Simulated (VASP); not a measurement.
# On-the-fly training of a machine-learned force field: compounds in the rock-salt structure

PBE, machine-learned force field (on-the-fly training), VASP 6.6.1. Ensemble of the training: NVT, Langevin, temperature ramp.

| System | Temperature the field is meant for (K) | TEBEG | TEEND | MD steps with a DFT calculation | Force error on the training data while learning (meV/Å) | Energy error on the training data while learning (meV/atom) | Last threshold of the force error (eV/Å) |
|---|---|---|---|---|---|---|---|
| LiH | 630 | 320 | 820 | 90 | 128.8 | 7.548 | 0.0115 |
| NaH | 300 | 150 | 390 | 138 | 2.0 | 0.029 | 0.0013 |
| MgS | 300 | 150 | 390 | 256 | 1240.0 | 237.374 | 0.0161 |
| KCl | 680 | 340 | 880 | 154 | 1594.9 | 419.336 | 0.0326 |
| RbCl | 500 | 250 | 650 | 109 | 3.0 | 0.085 | 0.0026 |
| MgSe | 780 | 390 | 1010 | ? | ? | ? | ? |
| KI | 300 | 150 | 390 | 117 | 5.2 | 0.116 | 0.0051 |

What does the same calculation give for MgSe?

## Answer

MD steps with a DFT calculation: 57; Force error on the training data while learning (meV/Å): 253.2; Energy error on the training data while learning (meV/atom): 10.254; Last threshold of the force error (eV/Å): 0.0325.

Limits: These errors are on the data that the field was fitted to, not on fresh structures; for LiH: the force error is 31 % of the forces' spread, so the field can't be used as it stands; a refit of the same data may do far better and has to be tested; for MgS: the force error is 113 % of the forces' spread, so the field can't be used as it stands; a refit of the same data may do far better and has to be tested; for KCl: the force error is 96 % of the forces' spread, so the field can't be used as it stands; a refit of the same data may do far better and has to be tested; for MgSe: the force error is 38 % of the forces' spread, so the field can't be used as it stands; a refit of the same data may do far better and has to be tested.

## Input for RbCl

INCAR:
```
ALGO = Normal
EDIFF = 1E-6
ENCUT = 340
GGA = PE
IBRION = 0
ISIF = 2
ISMEAR = 0
ISYM = 0
KPAR = 4
LANGEVIN_GAMMA = 10 10
LASPH = True
LCHARG = False
LREAL = Auto
LWAVE = False
MDALGO = 3
ML_LMLFF = True
ML_MB = 1200
ML_MCONF = 600
ML_MODE = train
NCORE = 2
NELM = 80
NELMIN = 4
NSW = 3000
NWRITE = 0
POTIM = 2
PREC = Normal
RANDOM_SEED = 945274 0 0
SIGMA = 0.05
TEBEG = 250
TEEND = 650
```

KPOINTS:
```
k-points
0
Monkhorst-Pack
  2 2 2
```

POSCAR:
```
RbCl
1.0
    0.000000000000      6.548000000000      6.548000000000
    6.548000000000      0.000000000000      6.548000000000
    6.548000000000      6.548000000000      0.000000000000
Rb Cl
8 8
Direct
   -0.003531410473      0.001255647289     -0.008603827728
    0.003781189800     -0.002775938737      0.506628521860
    0.002366887917      0.504493946879     -0.009557911331
   -0.011890697608      0.500589579733      0.514390106061
    0.512650427924     -0.010791395177      0.002010712170
    0.502223026922     -0.012881786605      0.497010056223
    0.497379209984      0.496084625951     -0.001850857723
    0.494475126602      0.500123853929      0.504946810124
    0.244397651691      0.240547155535      0.263206398160
    0.245889558089      0.252523802710      0.745123752638
    0.255828757177      0.743824091867      0.244360831040
    0.244778043290      0.751591623810      0.745619697958
    0.749820888308      0.252238846565      0.237761194042
    0.763727399335      0.242838767334      0.746996144658
    0.755352301165      0.734552555638      0.247141243759
    0.740938355150      0.740841457419      0.759461449302
```

Commands:
```
cat potpaw_PBE.64/Rb_pv/POTCAR potpaw_PBE.64/Cl/POTCAR > POTCAR
# POSCAR: the crystal's sites, moved at random by about 0.06 A along each axis
mpirun -np 8 vasp_std > vasp.out
cp ML_ABN ../ML_AB.train
```

Cost: 7 timed runs behind this (inputs of 16 to 32 atoms) took 4.8 min to 1.8 h of wall time each (median 24 min), on 4 to 8 MPI ranks of various AMD EPYC and Intel Xeon processors. The hosts were shared, so the times are rough.
